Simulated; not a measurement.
# CdP2: relaxation and properties, part 2 of 2

This session takes CdP2 and sets out to relax cell and atoms.

DFT PBE, scalar-relativistic, plane waves, PAW. Earlier steps stand in the parts before.

### Step 4. Relaxing cell and atoms

input.yaml

```yaml
crystal:
  lattice:
    - [5.3528850521, 0.0, 0.0]
    - [0.0, 5.3528850521, 0.0]
    - [0.0, 0.0, 20.0003260344]
  atoms:
    - { symbol: Cd, position: [0.1284547123, 0.6510513179, 0.0486857024] }
    - { symbol: Cd, position: [0.8489486821, 0.6284547123, 0.7986857024] }
    - { symbol: Cd, position: [0.8715452877, 0.3489486821, 0.5486857024] }
    - { symbol: Cd, position: [0.1510513179, 0.3715452877, 0.2986857024] }
    - { symbol: Cd, position: [0.6284547123, 0.8489486821, 0.2013142976] }
    - { symbol: Cd, position: [0.3489486821, 0.8715452877, 0.4513142976] }
    - { symbol: Cd, position: [0.3715452877, 0.1510513179, 0.7013142976] }
    - { symbol: Cd, position: [0.6510513179, 0.1284547123, 0.9513142976] }
    - { symbol: P, position: [0.7858346475, 0.3077006062, 0.0650495051] }
    - { symbol: P, position: [0.1922993938, 0.2858346475, 0.8150495051] }
    - { symbol: P, position: [0.2141653525, 0.6922993938, 0.5650495051] }
    - { symbol: P, position: [0.8077006062, 0.7141653525, 0.3150495051] }
    - { symbol: P, position: [0.2858346475, 0.1922993938, 0.1849504949] }
    - { symbol: P, position: [0.6922993938, 0.2141653525, 0.4349504949] }
    - { symbol: P, position: [0.7141653525, 0.8077006062, 0.6849504949] }
    - { symbol: P, position: [0.3077006062, 0.7858346475, 0.9349504949] }
    - { symbol: P, position: [0.9810366663, 1.0233508539, 0.1234750561] }
    - { symbol: P, position: [0.4766491461, 0.4810366663, 0.8734750561] }
    - { symbol: P, position: [0.0189633337, -0.0233508539, 0.6234750561] }
    - { symbol: P, position: [0.5233508539, 0.5189633337, 0.3734750561] }
    - { symbol: P, position: [0.4810366663, 0.4766491461, 0.1265249439] }
    - { symbol: P, position: [-0.0233508539, 0.0189633337, 0.3765249439] }
    - { symbol: P, position: [0.5189633337, 0.5233508539, 0.6265249439] }
    - { symbol: P, position: [1.0233508539, 0.9810366663, 0.8765249439] }
basis:
  ecutwfc: 420
kpoints:
  mp_grid: { grid: [6, 6, 2] }
hamiltonian:
  xc: pbe
scf:
  occupations: { method: gaussian, width: 0.02 }
output:
  forces: true
  stress: true
  eigenvalues: true
relax:
  adjacent_minimum: "off"
  f_tol: 0.005
  max_steps: 80
  cell: { stress_tol: 0.05 }
```

Started as:

```console
> dft run input.yaml --threads 8 --pin off --max-ram 22528MiB --backend cpu --events-out ev --progress --plain --runs-dir out
```

The log of the run:

```text
Warning: RAYON_NUM_THREADS=8 ignored (pool sized by the plan → 8); use --threads N
Engine: dft, x86_64-unknown-linux-gnu
Pseudopotentials: kind: paw
Pseudopotential: Cd, paw, valence charge 20, recommended cutoff 420 eV (normal), Cd.paw
Pseudopotential: P, paw, valence charge 5, recommended cutoff 420 eV (normal), P.paw
Functional definition: PBE
  parameter kappa = 0.804
  parameter beta = 0.06672455060314922
  exchange = pbe_x(kappa = kappa, mu = beta*pi^2/3)
  correlation = pbe_c(beta = beta)
Crystal: 24 atoms, lattice volume = 573.077 Å³
Basis set: ecut = 420 eV, 11115 PW (Γ), exchange–correlation on 72×72×270 points (8 copies of the dense FFT grid, shifted against one another)
Bands: 144, of which v1, the nominal top of the filled ones, is band 120 counted from 1 (119 counted from 0)
Symmetry: 8 space group operations
Space group: P43212 (ITA 96), of the structure as read, at distance tolerance 8.3e-5 Å
k-points: 20 of 72
Non-local potential: Cd, projectors of the file, l = 0: 3, l = 1: 2, l = 2: 2, l = 3: 1
Non-local potential: P, projectors of the file, l = 0: 2, l = 1: 2, l = 2: 2
PAW form: soft (Blöchl's): semilocal exchange-correlation on the pseudo side does not see the compensation charge
PAW one-centre angular grid: Cd, 590 points (default); XC on 64 Gauss nodes
PAW one-centre angular grid: P, 110 points (default); XC on 64 Gauss nodes
Initial density: superposition of atomic densities (neutral atoms: chi_scale 0, normalization atom), corrected by the library's trained network
Initial wavefunctions: pseudopotential atomic-orbital guess
Functional: x = pbe(κ = 0.804, μ = 0.2195149727645171), c = pbe(β = 0.06672455060314922)
SCF iter   1: F=—  HF=-78130.252607 eV  |F-HF|=—  |Δ(HF+E_count)|=         —  Δρ=1.62e-3  dr2=1.39e-2  ethr=1.77e-3  ⟨swp⟩=8.6  Hψ=13539  notcnv=0  defer=61
preconditioner: auto → Resta (q_TF=auto, 2.360 Å⁻¹)  ε∞=5.4  [insulator: Δε(μ)=1.533 eV  Ē_g=9.759 eV  σ=0.020 eV  W_gap=1.00  n_scr=114 (ndim 8)  ℏωp=20.6 eV  f_vac=0.083  D(μ)=0.00/eV (n_scr^D=0)  ε∞_Penn≈5.4]
SCF iter   2: F=—  HF=-78130.250875 eV  |F-HF|=—  |Δ(HF+E_count)|=   1.73e-3  Δρ=9.27e-4  dr2=4.69e-3  ethr=5.79e-6  ⟨swp⟩=3.0  Hψ=5391  notcnv=0  defer=347
SCF iter   3: F=—  HF=-78130.251510 eV  |F-HF|=—  |Δ(HF+E_count)|=   6.35e-4  Δρ=1.80e-4  dr2=2.68e-4  ethr=1.95e-6  ⟨swp⟩=2.0  Hψ=4351  notcnv=0  defer=347
SCF iter   4: F=—  HF=-78130.251519 eV  |F-HF|=—  |Δ(HF+E_count)|=   8.82e-6  Δρ=7.67e-5  dr2=4.21e-5  ethr=1.12e-7  ⟨swp⟩=3.0  Hψ=5011  notcnv=0  defer=347
SCF iter   5: F=—  HF=-78130.251790 eV  |F-HF|=—  |Δ(HF+E_count)|=   2.71e-4  Δρ=3.36e-5  dr2=6.08e-6  ethr=1.76e-8  ⟨swp⟩=2.0  Hψ=4227  notcnv=0  defer=347
SCF iter   6: F=—  HF=-78130.251792 eV  |F-HF|=—  |Δ(HF+E_count)|=   2.46e-6  Δρ=1.15e-5  dr2=8.49e-7  ethr=2.53e-9  ⟨swp⟩=2.0  Hψ=4759  notcnv=0  defer=347
SCF iter   7: F=-78130.251793 eV  HF=-78130.251793 eV  |F-HF|=9.06e-8  |Δ(HF+E_count)|=   7.79e-7  Δρ=3.02e-6  dr2=9.25e-8  ethr=4.17e-11  ⟨swp⟩=11.4  Hψ=16237  notcnv=0
SCF 1 converged in 7 iterations: F = -78130.251793 eV  dr2 = 9.25e-8
relax step   1: F+E_penalty+E_count = -78130.25179301 eV  Δ(F+E_penalty+E_count) = +0.000e0 eV  max|allowed force component| = 5.048e-2 eV/Å  Δτ_max = 0.0000 Å  P = +0.058 GPa  Ω = 573.077 Å³  (7 SCF iters, dr2 threshold 1.00e-7 eV, accepted)
[... 13 lines left out ...]
relax step   2: F+E_penalty+E_count = -78130.25534712 eV  Δ(F+E_penalty+E_count) = -3.554e-3 eV  max|allowed force component| = 2.167e-2 eV/Å  Δτ_max = 0.0115 Å  P = +0.000 GPa  Ω = 573.753 Å³  energy of the carried Pulay correction = -1.401e-4 eV  (6 SCF iters, dr2 threshold 1.59e-7 eV, accepted)
[... 10 lines left out ...]
relax step   3: F+E_penalty+E_count = -78130.25582364 eV  Δ(F+E_penalty+E_count) = -4.765e-4 eV  max|allowed force component| = 5.877e-3 eV/Å  Δτ_max = 0.0043 Å  P = -0.010 GPa  Ω = 573.781 Å³  energy of the carried Pulay correction = -1.460e-4 eV  (5 SCF iters, dr2 threshold 2.94e-8 eV, accepted)
[... 10 lines left out ...]
relax step   4: F+E_penalty+E_count = -78130.25590537 eV  Δ(F+E_penalty+E_count) = -8.174e-5 eV  max|allowed force component| = 1.357e-3 eV/Å  Δτ_max = 0.0013 Å  P = -0.002 GPa  Ω = 573.678 Å³  energy of the carried Pulay correction = -1.246e-4 eV  (5 SCF iters, dr2 threshold 2.16e-9 eV, accepted)
[... 8 lines left out ...]
relax step   5: F+E_penalty+E_count = -78130.25602404 eV  Δ(F+E_penalty+E_count) = -1.187e-4 eV  max|allowed force component| = 1.355e-3 eV/Å  Δτ_max = 0.0000 Å  P = -0.002 GPa  Ω = 573.678 Å³  stress off target by 2.94e-3 GPa  SCF on the basis re-selected at this cell (its energy is not comparable with the rows above)  (4 SCF iters)
basis re-selected at this cell: Δ(F+E_penalty+E_count) = -1.187e-4 eV, ΔP = +0.000 GPa vs the last step (what re-selecting the basis moved, of the pressure what is left beyond the Pulay correction that the steps carried, after the strain that the cell walked since its last selection, with what the two solves' SCF thresholds leave and, on support functions, any second-order correction that the steps lacked; it is no measure of the basis error at this ecutwfc). This SCF's stress stands 2.94e-3 GPa from its target on what of the cell is left free (relax.cell.stress_tol is 5.00e-2 GPa) and its largest allowed force component is 1.35e-3 eV/Å (relax.f_tol is 5.00e-3 eV/Å): within both
SCF converged after 4 iterations
Free energy (F): -78130.256024 eV
Harris-Foulkes:  -78130.256024 eV  (|F-HF|=8.73e-11)
Internal energy: -78130.256024 eV  (E = F + TS)
E sigma→0 (E₀):  -78130.256024 eV
Fermi energy:    7.684633 eV
--- Per-component energies (eV) ---
  E_band       = -4126.779583
  E_kinetic    = 5155.365394
  E_local      = -34561.323173  (includes V_loc(G=0)·N_el)
  E_nonlocal   = 799.534666
  E_hartree    = 15825.320846
  E_xc         = -2396.837759
  E_vxc        = -2743.756774  (∫ρ·V_xc dr)
  E_paw        = -41766.674590  (= ΣΔE_a)
  E_vpaw       = -4427.241263  (= ΣTr[D̂ρ^β])
  E_aug_tail   = 0.000153  (compensation charges beyond the density's cutoff)
  E_ewald      = -21185.641562
  E_smearing   = -0.000000  (= −TS)
  E_closure    = 0.000000  (closes the sum)
  Σ components = -78130.256024   (vs F -78130.256024, Δ=0.00e0)
--- Forces (eV/Å), atoms counted from 1 ---
  atom   1  Cd    -0.00072377     0.00103191    -0.00024211
  atom   2  Cd    -0.00103191    -0.00072377    -0.00024211
  atom   3  Cd     0.00072377    -0.00103191    -0.00024211
  atom   4  Cd     0.00103191     0.00072377    -0.00024211
  atom   5  Cd    -0.00072377    -0.00103191     0.00024211
  atom   6  Cd    -0.00103191     0.00072377     0.00024211
  atom   7  Cd     0.00072377     0.00103191     0.00024211
  atom   8  Cd     0.00103191    -0.00072377     0.00024211
  atom   9  P     -0.00046452    -0.00079860     0.00037331
  atom  10  P      0.00079860    -0.00046452     0.00037331
  atom  11  P      0.00046452     0.00079860     0.00037331
  atom  12  P     -0.00079860     0.00046452     0.00037331
  atom  13  P     -0.00046452     0.00079860    -0.00037331
  atom  14  P      0.00079860     0.00046452    -0.00037331
  atom  15  P      0.00046452    -0.00079860    -0.00037331
  atom  16  P     -0.00079860    -0.00046452    -0.00037331
  atom  17  P      0.00134409    -0.00135487    -0.00002403
  atom  18  P      0.00135487     0.00134409    -0.00002403
  atom  19  P     -0.00134409     0.00135487    -0.00002403
  atom  20  P     -0.00135487    -0.00134409    -0.00002403
  atom  21  P      0.00134409     0.00135487     0.00002403
  atom  22  P      0.00135487    -0.00134409     0.00002403
  atom  23  P     -0.00134409    -0.00135487     0.00002403
  atom  24  P     -0.00135487     0.00134409     0.00002403
  max |Σ_I F_I| component: 6.33e-17 eV/Å
--- Stress (GPa, compression-positive) ---
       -0.002944      -0.000000       0.000000
       -0.000000      -0.002944       0.000000
        0.000000       0.000000      -0.001144
  P = ⅓ Tr σ = -0.0023 GPa (-0.023 kbar)
--- Band table (eV; the first three rows and the last of 20) ---
  k-point 0: bands = ["-95.0813", "-95.0813", "-95.0813", "-95.0813", "-95.0813", "-95.0813", "-95.0813", "-95.0813", "-56.1470", "-56.1469", "-56.1469", "-56.1469", "-56.1468", "-56.1468", "-56.1468", "-56.1468", "-56.1377", "-56.1377", "-56.1377", "-56.1376", "-56.1375", "-56.1375", "-56.1375", "-56.1375", "-56.1321", "-56.1321", "-56.1321", "-56.1321", "-56.1320", "-56.1320", "-56.1320", "-56.1320", "-6.2173", "-6.1336", "-6.1336", "-6.0415", "-3.8220", "-3.7301", "-3.7301", "-3.6587", "-3.4527", "-3.4369", "-3.4369", "-3.4095", "-1.7327", "-1.6564", "-1.6564", "-1.5288", "-1.2543", "-1.2494", "-1.2494", "-1.2214", "-1.2007", "-1.1723", "-1.1664", "-1.1664", "-1.1592", "-1.1592", "-1.1561", "-1.1400", "-1.1216", "-1.1216", "-1.1189", "-1.1146", "-1.0746", "-1.0734", "-1.0530", "-1.0530", "-1.0008", "-0.9803", "-0.9803", "-0.9565", "-0.9554", "-0.9531", "-0.9531", "-0.9469", "-0.9351", "-0.8056", "-0.8056", "-0.7903", "-0.7617", "-0.7315", "-0.7315", "-0.6618", "0.5959", "0.8613", "0.8613", "1.3430", "1.8625", "1.9716", "1.9716", "2.1120", "2.4545", "2.5054", "2.5054", "2.5085", "2.6983", "3.1322", "3.1322", "3.7699", "4.0952", "4.4109", "4.4109", "4.4885", "4.6580", "4.9574", "5.0067", "5.0067", "5.2612", "5.3766", "5.5446", "5.5446", "5.6993", "5.7795", "5.7795", "6.4146", "6.4146", "6.4451", "6.4700", "6.8291", "8.4604", "8.4716", "8.6340", "8.7771", "8.7771", "8.8011", "8.8011", "9.2041", "9.2539", "9.3259", "9.3883", "9.3883", "9.9865", "10.1314", "10.2450", "10.2450", "10.8038", "10.8038", "11.0096", "11.2289", "11.3690", "11.3857", "11.3857", "11.5350"]
[... 3 lines left out ...]
--- Relaxed structure (4 steps of the walk, 4 accepted, 1 SCFs on fresh bases) ---
  F+E_penalty+E_count = -78130.25602404 eV   max|allowed force component| = 1.355e-3 eV/Å   (the final SCF, on the basis selected at the relaxed cell)
  cell:  # Å, volume = 573.6780 Å³
    - [5.359101909881645, 4.654310657188271e-35, 0.0]
    - [4.654310657188271e-35, 5.359101909881645, 9.929196068668312e-34]
    - [0.0, 3.709908893988689e-33, 19.974878858142507]
  atoms:
    - { symbol: Cd, position: [0.12719751353377853, 0.6529875062437414, 0.04853216913200253] }
    - { symbol: Cd, position: [0.8470124937562588, 0.6271975135337786, 0.7985321691320025] }
    - { symbol: Cd, position: [0.8728024864662214, 0.34701249375625876, 0.5485321691320024] }
    - { symbol: Cd, position: [0.1529875062437413, 0.3728024864662215, 0.2985321691320025] }
    - { symbol: Cd, position: [0.6271975135337786, 0.8470124937562588, 0.20146783086799744] }
    - { symbol: Cd, position: [0.34701249375625876, 0.8728024864662214, 0.4514678308679974] }
    - { symbol: Cd, position: [0.3728024864662215, 0.1529875062437413, 0.7014678308679972] }
    - { symbol: Cd, position: [0.6529875062437414, 0.12719751353377853, 0.9514678308679975] }
    - { symbol: P, position: [0.7868137827743722, 0.30811571274751404, 0.06520468167155982] }
    - { symbol: P, position: [0.19188428725248596, 0.28681378277437203, 0.8152046816715598] }
    - { symbol: P, position: [0.21318621722562792, 0.691884287252486, 0.5652046816715597] }
    - { symbol: P, position: [0.8081157127475141, 0.7131862172256279, 0.31520468167155985] }
    - { symbol: P, position: [0.28681378277437203, 0.19188428725248596, 0.18479531832844015] }
    - { symbol: P, position: [0.691884287252486, 0.21318621722562792, 0.4347953183284402] }
    - { symbol: P, position: [0.7131862172256279, 0.8081157127475141, 0.6847953183284402] }
    - { symbol: P, position: [0.30811571274751404, 0.7868137827743722, 0.93479531832844] }
    - { symbol: P, position: [0.9798440339922676, 1.0234741653045847, 0.12410414557807141] }
    - { symbol: P, position: [0.4765258346954155, 0.479844033992268, 0.8741041455780714] }
    - { symbol: P, position: [0.020155966007732104, -0.02347416530458454, 0.6241041455780714] }
    - { symbol: P, position: [0.5234741653045846, 0.5201559660077321, 0.37410414557807137] }
    - { symbol: P, position: [0.479844033992268, 0.4765258346954155, 0.12589585442192855] }
    - { symbol: P, position: [-0.02347416530458454, 0.020155966007732104, 0.3758958544219285] }
    - { symbol: P, position: [0.5201559660077321, 0.5234741653045846, 0.6258958544219284] }
    - { symbol: P, position: [1.0234741653045847, 0.9798440339922676, 0.8758958544219284] }
```

It took 2.4 min on 8 threads of Intel Xeon at 2.70GHz, shared host; peak memory 3.5 GiB.

Step by step:

| step | energy from step 1 (eV/cell) | largest force component (eV/Å) | pressure (GPa) | volume (Å³) |
| --- | --- | --- | --- | --- |
| 1 | 0.0000 | 0.0505 | 0.06 | 573.08 |
| 2 | -0.0036 | 0.0217 | 0.00 | 573.75 |
| 3 | -0.0040 | 0.0059 | -0.01 | 573.78 |
| 4 | -0.0041 | 0.0014 | 0.00 | 573.68 |
| 5 | -0.0042 | 0.0014 | 0.00 | 573.68 |

Step 1 is the start. Step 5 repeats the geometry before it on a plane-wave basis chosen anew for that cell, so its energy need not be comparable with the rows above.

|  | before | after | change |
| --- | --- | --- | --- |
| a (Å) | 5.353 | 5.359 | +0.1 % |
| b (Å) | 5.353 | 5.359 | +0.1 % |
| c (Å) | 20.000 | 19.975 | -0.1 % |
| volume (Å³/atom) | 23.88 | 23.90 | +0.1 % |
| shortest distance (Å) | 2.185 | 2.187 | +0.1 % |
| space group (0.01 Å) | P4_32_12 | P4_32_12 | same |

The run keeps the 8 symmetry operations of the start, so it could not have lowered the symmetry.

### Step 5. Summary of results

What follows sums up all 2 parts. Changes of volume or cell count from the first structure of part 1.

| quantity | value |
| --- | --- |
| relaxed cell | a = 5.359 Å, b = 5.359 Å, c = 19.975 Å, α = 90.00°, β = 90.00°, γ = 90.00° |
| space group (0.01 Å) | P4_32_12 (No. 96) |
| volume | 23.90 Å³/atom |
| formation energy (elements from runs with the same settings, not shown) | -0.16 eV/atom |

In words: The relaxed volume is 3.8 % larger than at the start. PBE usually gives cells somewhat too large.
